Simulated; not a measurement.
## LaCu2: all-electron results

```xyz
3
Lattice="4.3460 0.0000 0.0000 -2.1730 3.7637 0.0000 0.0000 0.0000 3.8070" Properties=species:S:1:pos:R:3 pbc="T T T"
La    0.0000    0.0000    0.0000
Cu    0.0000    2.5092    1.9035
Cu    2.1730    1.2546    1.9035
```

Atom numbers follow the list: La1, Cu2, Cu3.

The conventional cell has a = 4.346 Å, b = 4.346 Å, c = 3.807 Å, α = 90.00°, β = 90.00°, γ = 120.00°. La (atom 1) has 12 Cu at 3.15 Å as nearest neighbours. Around Cu (atom 2) lie 3 Cu at 2.51 Å.

The geometry is COD entry 2310318, unchecked; take it as a test cell.

No spin–orbit coupling, which matters for the heavy atoms here.

Levels of theory: DFT, LDA, all-electron LAPW, scalar-relativistic; DFT, LDA, PAW with the program's default frozen-core files, scalar-relativistic.

For LAPW: a Γ-centred 11×11×11 k mesh, Fermi–Dirac smearing of 0.05 eV, basis error target 1 meV/atom, no spin polarisation. PAW takes a cutoff of 420 eV at this cell (files made with PBE, cores remade for this functional). The runs share mesh, smearing and spin set-up. Values come from LAPW unless marked.

* Pressure at this cell: -6.11 GPa
* Band gap: none: with an odd electron count and no spin polarisation the bands can't all be full, a metal in this set-up (in compounds, spin order or a distortion in a larger cell can open a gap)
* Stress xx, yy, zz (compression positive): -6.91, -6.91, -4.53 GPa
* Density of states at the Fermi level (0.2 eV bin): 2.00 states/eV per cell
* Löwdin charges (with 0.20 e of the cell spilling out of the atomic basis, so their sizes and signs hang on that basis): La1 -0.36, Cu2 0.28 e
* Bader charges (from the PAW run): La1 +1.31, Cu2 -0.66 e
* Volume per atom: 20.76 Å³

Run times: of two timed runs behind this (inputs of 3 atoms), the shorter took 19 s of wall time and the longer 65 s, on one thread of Intel Xeon 6975P-C (Granite Rapids). Launch command: `dft run input.yaml --threads 1 --pin off --max-ram 4096MiB --backend cpu --events-out ev --progress --plain --runs-dir out`. The hosts were shared, so the times are rough. The program was a development build.
